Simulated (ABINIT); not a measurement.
The system is BiO.

```
Bi O
1.0
     1.99990    1.15464    3.12233
    -1.99990    1.15464    3.12233
     0.00000   -2.30928    3.12233
Bi O
1 1
Direct
  0.00727 0.00727 0.00727
  0.26773 0.26773 0.26773
```

The cell comes from a database or a generator and needn't be the stable form of this composition.

Base run:

* Program: ABINIT 10.8.3 (patched build)
* Functional: PBEsol
* Potentials or basis: JTH PAW PBE v2.0
* Cutoff: 626 eV
* k mesh: 8 × 8 × 8
* Occupations: fermi-dirac, width 0.05 eV
* Spin: no spin polarisation

Its results: band gap on the k mesh none (metal or under the smearing width); pressure -3.1 GPa; largest force 0.036 eV/Å.

Task: The run is repeated on the same cell with these changes: spin from no spin polarisation to spin-orbit coupling, no magnetisation. What comes out?

Result: Band gap on the k mesh none (metal or under the smearing width); pressure -1.3 GPa; largest force 0.013 eV/Å.

Caveats: the PAW data sets were made with another functional, which shifts forces and pressure a little; spin-orbit coupling is left out, which moves the levels of the heavy elements (some runs); an odd number of electrons without spin polarisation forces a metal (some runs); a magnetic or distorted state may lie lower (some runs).

Wall times with 2 atoms in the input: PBEsol band structure, 50 s; PBEsol band structure with spin-orbit coupling, 12 min. They ran on one thread of Intel Xeon 6975P-C (Granite Rapids). Launch command: `abinit run.abi > log 2>&1`. The times give a sense of scale, and aren't a controlled comparison. The hosts were shared, so the times are rough.
